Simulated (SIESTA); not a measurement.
Crystal: CuWO4.

```
W Cu O
1.0
     4.69640    0.00000    0.00000
     0.20748    4.86918    0.00000
     0.73154    0.13478    5.78104
W Cu O
2 2 8
Direct
  0.98340 0.26700 0.82550
  0.01660 0.73300 0.17450
  0.50380 0.23620 0.33790
  0.49620 0.76380 0.66210
  0.21550 0.05120 0.09640
  0.78450 0.94880 0.90360
  0.27070 0.09560 0.61410
  0.72930 0.90440 0.38590
  0.77570 0.43240 0.12310
  0.22430 0.56760 0.87690
  0.75190 0.41710 0.64440
  0.24810 0.58290 0.35560
```

Base run:

| Quantity | Value |
| --- | --- |
| Program | SIESTA 5.4.2 |
| Functional | LDA |
| Potentials or basis | PseudoDojo 0.4 standard (LDA files) |
| Basis | DZP (energy shift 0.003 Ry; two zetas on semicore shells) |
| Grid cutoff | 800 Ry |
| Energy shift | 0.003 Ry |
| k mesh | 6 × 6 × 5 |
| Occupations | fermi-dirac, width 0.05 eV |
| Spin | no spin polarisation |

Its results: band gap on the k mesh none (metal or under the smearing width); pressure 0.0 GPa; largest force 3.106 eV/Å.

The run is repeated on the same cell with these changes: functional from LDA to PBEsol; potentials or basis from PseudoDojo 0.4 standard (LDA files) to PseudoDojo 0.4 standard (PBEsol files). What comes out?

Band gap on the k mesh none (metal or under the smearing width); pressure 6.6 GPa; largest force 3.165 eV/Å.

Caveats: short orbitals over semicore shells can move pressures by several GPa; the basis of atomic orbitals isn't converged, which shifts pressures, moduli and gaps; the run has no spin polarisation; semilocal functionals often make such compounds metallic where correlation or magnetic order opens a gap, which also shifts bond lengths; forces of over 1 eV/Å show positions far from the minimum, so gaps and moduli don't describe the material at rest.

Not every run made on this cell is shown here.

Wall-clock times with 12 atoms in the input: LDA band structure, 4.2 min; PBEsol band structure, 4.6 min. They ran on one thread of Arm Neoverse V1. Launch command: `siesta CuWO4.fdf > CuWO4.out 2>&1`. The times give a sense of scale, and aren't a controlled comparison. The hosts were shared with other jobs.
